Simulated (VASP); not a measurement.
Input of a VASP 6.6.1 run:

INCAR

```
PREC = Accurate ; ENCUT = 600
EDIFF = 1E-6 ; ISMEAR = -1
SIGMA = 0.05 ; LREAL = False
LASPH = True ; NELM = 80
ALGO = Normal ; ISIF = 3
LWAVE = False ; LCHARG = False
GGA = OR ; LUSE_VDW = True
AGGAC = 0.0 ; IBRION = 2
NSW = 60 ; EDIFFG = -0.005
```

Contents of KPOINTS:

```
regular mesh
0
Gamma
  8 8 8
```

The input POSCAR:

```
Li2Se
1.0
    0.0000000000      3.0025000000      3.0025000000
    3.0025000000      0.0000000000      3.0025000000
    3.0025000000      3.0025000000      0.0000000000
Se Li
1 2
Direct
    0.0000000000      0.0000000000      0.0000000000
    0.7500000000      0.7500000000      0.7500000000
    0.2500000000      0.2500000000      0.2500000000
```

Potentials or basis: VASP PAW PBE potentials, release 64 (Se, Li_sv).

Launch:

```sh
$ cat potpaw_PBE.64/Se/POTCAR potpaw_PBE.64/Li_sv/POTCAR > POTCAR
$ mpirun -np 1 vasp_std > vasp.out
```

Problem. Estimate the band gap on the k mesh.

Solution. 3.11 eV, indirect (least direct gap 3.51 eV).

Problem. Predict the space group after relaxing (to 0.05 Å).

Solution. Fm-3m (No. 225).

The path:
```
step  energy change (eV)  largest force (eV/Å)  pressure (GPa)  volume (Å³)
   1              0.0000                0.0000            0.22        54.14
   2             -0.0002                0.0000            0.08        54.33
   3             -0.0002                0.0000            0.02        54.44
```

Caveat: the cutoff is under 1.25 times the usual one of these potentials, so pressure, stress and relaxed cells hold a basis-set (Pulay) error; the PAW data sets were made with another functional, which shifts forces and pressure a little. Zero-point motion and thermal expansion aren't in these numbers.

Timing: the optPBE-vdW cell relaxation behind this (3 atoms in its input) took 87 s on one MPI rank of AMD EPYC 9R45 (Zen 5). The host was shared, so the time is rough.
